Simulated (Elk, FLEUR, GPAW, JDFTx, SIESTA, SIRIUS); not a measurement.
# TlI: 6 runs at one level of theory

```xyz
2
Lattice="4.1980 0.0000 0.0000 0.0000 4.1980 0.0000 0.0000 0.0000 4.1980" Properties=species:S:1:pos:R:3 pbc="T T T"
Tl    0.0000    0.0000    0.0000
I     2.0990    2.0990    2.0990
```

Alike in all runs: task band structure; functional PBEsol; k mesh 6 × 6 × 6; occupations fermi-dirac, width 0.05 eV; no spin polarisation; no spin-orbit coupling. Pressure is positive in compression and, in plane waves, holds the error of the finite cutoff. Gaps are the smaller of the mesh's and the band path's.

```tsv
program and potentials	plane-wave cutoff (eV)	notes	band gap (eV)	pressure (GPa)
JDFTx, PseudoDojo-SR-PBEsol-0.4.1-standard with smoothed tails	952	-	1.53	-
GPAW, PAW data sets generated for this functional	600	-	1.49	-0.95
FLEUR, all-electron, FLAPW	-	-	1.52	-
Elk, all-electron APW+lo	-	-	1.51	-
SIRIUS, all-electron FP-LAPW, apw+lo standard	-	-	1.52	-
SIESTA, files PseudoDojo sr-pbesol-0.4.1-standard, DZP (energy shift 0.003 Ry; two zetas on semicore shells)	-	atomic basis	1.52	-0.84
```

The band gap spans 1.49 (GPAW, PAW data sets generated for this functional) to 1.53 eV (JDFTx, PseudoDojo-SR-PBEsol-0.4.1-standard with smoothed tails), with all-electron results at 1.51 to 1.52. The pressure spans -0.95 (GPAW, PAW data sets generated for this functional) to -0.84 GPa (SIESTA, files PseudoDojo sr-pbesol-0.4.1-standard, DZP (energy shift 0.003 Ry; two zetas on semicore shells)). Spin-orbit coupling, left out here, moves the band edges of heavy atoms. The paths' points differ, which is worth about 0.01 eV. Rows in atomic bases carry the error of their basis and grid, which can be large.

Differences between rows come from potentials, basis sets and numerical settings, since the functional is the same but for its coding. Runs on potential files found faulty are left out.

Wall time with 2 atoms in the input: PBEsol band structure in GPAW, 59 s on one thread, on Arm Neoverse N1 or Arm Neoverse V1. The hosts were shared with other jobs.
